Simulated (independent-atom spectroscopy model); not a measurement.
Microprobe k-ratios of CdSeO₃

Material: CdSeO₃, density 5.814 g/cm³ (from a DFT-relaxed cell). Simulated microprobe data: single-scattering Monte Carlo (8000 tracks, Dirac elastic cross sections, Joy-Luo stopping), k-ratios against notional pure-element standards, absorption on the way out, no fluorescence or Coster-Kronig feeding. H to Be give no line. Absorption of lines under 1 keV comes from tables that are poor there, so their k-ratios are uncertain by tens of per cent; lines near an edge of the matrix are ill-defined too.

Beam 10 keV at normal incidence, take-off angle 52.5°.

| line | mass share (%) | k-ratio | k / mass fraction | escaping fraction | mean depth (nm) |
| --- | --- | --- | --- | --- | --- |
| Cd Lα | 47.0 | 0.414 | 0.88 | 0.95 | 130 |
| Se Lα | 33.0 | 0.269 | 0.82 | 0.77 | 150 |
| O Kα | 20.1 | 0.112 | 0.56 | 0.36 | 170 |

Run: 0.45 s of CPU time on 1 thread of Intel(R) Xeon(R) Processor @ 2.60GHz (shared host), peak memory 0.87 GiB. The time includes the standards where they had not yet been cached.
